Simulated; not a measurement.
## Random displacements in GeSe

Computed with an electronic-structure code, DFT LDA, scalar-relativistic, plane waves, PAW. The runs took a 420 eV cutoff, a Γ-centred 4×8×6 mesh and Gaussian smearing (0.05 eV). No spin polarisation. Energies are free energies at this smearing, counted from the undisturbed cell; pressure is positive in compression.

The undisturbed cell (as given, not relaxed at this level):

```yaml
crystal:
  lattice:
    - [10.83300, 0.00000, 0.00000]
    - [0.00000, 3.83550, 0.00000]
    - [0.00000, 0.00000, 4.39540]
  atoms:
    - { symbol: Ge, position: [0.37899, 0.75000, 0.61130] }
    - { symbol: Ge, position: [0.12101, 0.25000, 0.11130] }
    - { symbol: Ge, position: [0.87899, 0.75000, 0.88870] }
    - { symbol: Ge, position: [0.62101, 0.25000, 0.38870] }
    - { symbol: Se, position: [0.14650, 0.75000, 0.49760] }
    - { symbol: Se, position: [0.35350, 0.25000, 0.99760] }
    - { symbol: Se, position: [0.64650, 0.75000, 0.00240] }
    - { symbol: Se, position: [0.85350, 0.25000, 0.50240] }
```

The cell holds layers and no dispersion correction was added, so their binding is poorly described.

The atoms are displaced (Å, in the unstrained cell):

```
atom ux uy uz
 Ge1  -0.014   0.015   0.043
 Ge2  -0.053  -0.058   0.042
 Ge3  -0.060  -0.002   0.010
 Ge4   0.017   0.035   0.089
 Se5   0.105   0.013  -0.059
 Se6   0.011  -0.086  -0.071
 Se7   0.066   0.060  -0.049
 Se8  -0.073   0.022  -0.006
```

Strain (Voigt, engineering shear): (0.0055, -0.0144, -0.0039, 0.0267, 0.0025, 0.0214).

Problem. What are the energy change, the stress and the forces?

Solution. ΔE = 30.1 meV/atom; stress (xx, yy, zz, yz, xz, xy; compression positive) (0.39, 0.56, -0.18, -1.36, 0.08, -0.51) GPa; gap on the mesh 0.45 eV.
| atom | Fx (eV/Å) | Fy | Fz |
| --- | --- | --- | --- |
| Ge1 | 0.61 | -0.34 | -0.71 |
| Ge2 | 0.22 | 0.51 | -0.53 |
| Ge3 | 0.49 | -0.08 | 0.00 |
| Ge4 | -0.35 | 0.00 | -0.49 |
| Se5 | -0.54 | -0.58 | 0.53 |
| Se6 | -0.36 | 0.41 | 0.72 |
| Se7 | -0.68 | 0.00 | 0.52 |
| Se8 | 0.62 | 0.08 | -0.04 |

Cost: 1 run of about 1.6 core-minutes, on Intel Xeon Platinum 8488C (Sapphire Rapids) (shared hosts).